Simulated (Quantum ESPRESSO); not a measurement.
Cu3Pd in Quantum ESPRESSO: the effect of target pressure

Crystal: Cu3Pd.

```
Pd Cu
1.0
     3.69000    0.00000    0.00000
     0.00000    3.69000    0.00000
     0.00000    0.00000    3.69000
Pd Cu
1 3
Direct
  0.00000 0.00000 0.00000
  0.50000 0.50000 0.00000
  0.50000 0.00000 0.50000
  0.00000 0.50000 0.50000
```

Alike in all runs:

- Program: Quantum ESPRESSO 7.5
- Task: relaxation of cell and atoms
- Functional: PBEsol
- Potentials or basis: GBRV 1.5 PBEsol
- Cutoff: 871 eV
- Density cutoff: 7007 eV
- k mesh: 7 × 7 × 7
- Occupations: fermi-dirac, width 0.05 eV
- Spin: no spin polarisation

Each run relaxes the cell or the atoms first.

| target pressure | relaxed volume (Å³/atom) |
| --- | --- |
| 0 GPa | ? |
| 2 GPa | 12.11 |
| 5 GPa | 11.92 |
| 10 GPa | 11.64 |
| 20 GPa | 11.18 |
| 30 GPa | 10.81 |

Question: What does the run with target pressure 0 GPa give?

Answer: Relaxed volume 12.24 Å³/atom.

Worked out: In Murnaghan's law V^(-B') rises as a straight line in P. The other rows fit best with B' = 5.0, V0 = 12.25 Å³/atom and B0 = 173 GPa, which gives 12.25 Å³/atom at 0 GPa, against the run's 12.24.

Time and hardware: 6 timed runs behind this (PBEsol cell relaxation; inputs of 4 atoms) took 2.2 to 2.6 min of wall time each (median 2.2 min), on 2 MPI ranks of Arm Neoverse V2. Launch command: `OMP_NUM_THREADS=1 mpirun -n 2 pw.x -nk 2 -in pw.in > pw.out`. The hosts were shared with other jobs.
